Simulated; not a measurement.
SnPt:

```
Pt Sn
1.0
     4.10140    0.00000    0.00000
    -2.05070    3.55192    0.00000
     0.00000    0.00000    5.44050
Pt Sn
2 2
Direct
  0.00000 0.00000 0.50000
  0.00000 0.00000 0.00000
  0.66667 0.33333 0.75000
  0.33333 0.66667 0.25000
```

Base run:

- Program: an electronic-structure code
- Functional: r2SCAN
- Potentials or basis: built-in PAW
- Cutoff: 500 eV
- Density cutoff: 2000 eV
- k mesh: 6 × 6 × 4
- Occupations: fermi-dirac, width 0.05 eV
- Spin: spin-orbit coupling, no magnetisation

Its results: band gap on the k mesh none (metal or under the smearing width); pressure 3.2 GPa.

After a change of settings the same cell gave: band gap on the k mesh none (metal or under the smearing width); pressure -2.1 GPa. Which change was it?
A. functional from r2SCAN to PBEsol; cutoff from 500 eV to 420 eV; density cutoff from 2000 eV to 1680 eV
B. k mesh from 6 × 6 × 4 to 8 × 8 × 5; spin from spin-orbit coupling, no magnetisation to no spin polarisation; potential files from those of the base run to others of the same set
C. functional from r2SCAN to LDA; cutoff from 500 eV to 420 eV; density cutoff from 2000 eV to 1680 eV

C.

Caveats: the PAW data sets come from PBE, with cores solved anew for the run's functional, which leaves a small shift of forces and pressure.

Not every run made on this cell is shown here.

Wall-clock times with 4 atoms in the input: r2SCAN band structure, 18 s; PBEsol band structure with spin-orbit coupling, 2.1 min; LDA band structure with spin-orbit coupling, 2.1 min; r2SCAN band structure with spin-orbit coupling, 3.4 min. They ran on one thread of Intel Xeon at 2.3 GHz. This isn't a like-for-like benchmark. The hosts were shared, and the program was a development build.
